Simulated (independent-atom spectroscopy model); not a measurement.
## Simulated characterisation of Ba₂MgB₂O₆

Density 5.082 g/cm³ (from a cell in the Crystallography Open Database); formula mass 417 g/mol; mass fractions Ba 65.9 %, Mg 5.8 %, B 5.2 %, O 23.0 %.

**Electron-excited X-ray lines.** Simulated for a thin foil from relativistic binary-encounter-Bethe cross sections with tabulated yields, Coster-Kronig feeding and branching; no absorption or detector response. Only a fixed set of main lines is modelled (Kα, Kβ; from Sc Lℓ, Lη, Lα, Lβ1-4,6,15, Lγ1-3; from Gd Mα and Mβ, which are rough), and Siegbahn partners within 80 eV are merged at their weighted mean. Lines under 0.5 % are left out.

Conditions: 200 keV beam, spectrum up to 20 keV.

```
energy (keV)  assignment  relative intensity
       0.183     B Kα1,2                19.5
       0.525     O Kα1,2               100.0
       1.254    Mg Kα1,2                24.9
       3.954       Ba Lℓ                 2.3
       4.331       Ba Lη                0.74
       4.465    Ba Lα1,2                60.0
       4.827      Ba Lβ1                26.7
       4.897    Ba Lβ3,4                10.5
       4.994      Ba Lβ6                0.52
       5.157   Ba Lβ2,15                 9.5
       5.531      Ba Lγ1                 4.3
       5.804    Ba Lγ2,3                 2.4
```

**Photoelectron survey.** Peak areas are calculated for a homogeneous solid (computed cross sections, dipole angular factors, TPP-2M paths, tabulated binding energies of the elements, no chemical shifts). The TPP-2M gap parameter is set to 0, which shortens the paths if the solid is an insulator. Listed are full shells bound by more than 14 eV, with kinetic energy above 150 eV and area above 1 % of the strongest (a doublet is listed only if both partners pass the cuts on binding and kinetic energy, and then whole if its stronger partner passes 1 %); Auger lines and the 2s levels of N, O and F are left out, and shallow levels are bands in real solids.

Conditions: photon energy 1486.7 eV, 54.7° between source and analyser.

Peaks as binding energy (eV) (assignment, relative intensity): 14.8 (Ba 5p3/2, 2.7), 17.0 (Ba 5p1/2, 1.4), 30.3 (Ba 5s, 1.4), 49.3 (Mg 2p, 1.1), 88.6 (Mg 2s, 1.9), 89.9 (Ba 4d5/2, 22.7), 92.6 (Ba 4d3/2, 15.8), 178.6 (Ba 4p3/2, 17.1), 188.0 (B 1s, 3.0), 192.0 (Ba 4p1/2, 8.3), 253.5 (Ba 4s, 6.8), 532.0 (O 1s, 43.1), 780.5 (Ba 3d5/2, 100.0), 795.7 (Ba 3d3/2, 68.1), 1063.0 (Ba 3p3/2, 32.9), 1137.0 (Ba 3p1/2, 13.3), 1293.0 (Ba 3s, 6.7), 1303.0 (Mg 1s, 9.5).

**X-ray fluorescence.** Simulated primary fluorescence of a thick homogeneous sample (Sherman equation, xraylib cascade cross sections); no secondary enhancement or detector response. Only a fixed set of main lines is modelled (Kα, Kβ; from Sc Lℓ, Lη, Lα, Lβ1-4,6,15, Lγ1-3; from Gd Mα and Mβ, which are rough), and Siegbahn partners within 80 eV are merged at their weighted mean. Lines under 1 keV or 0.3 % are left out.

Conditions: 59.54 keV photons, incidence 45°, take-off 45° from the surface.

```
energy (keV)  assignment  relative intensity  depth (μm)
       4.465    Ba Lα1,2                0.52         5.6
       4.827      Ba Lβ1                0.33         6.9
      31.817      Ba Kα2                53.4         120
      32.194      Ba Kα1               100.0         120
      36.353    Ba Kβ1,3                34.0         140
      37.257      Ba Kβ2                 7.4         150
```

The depth is the 1/e sampling depth of each line in this geometry.
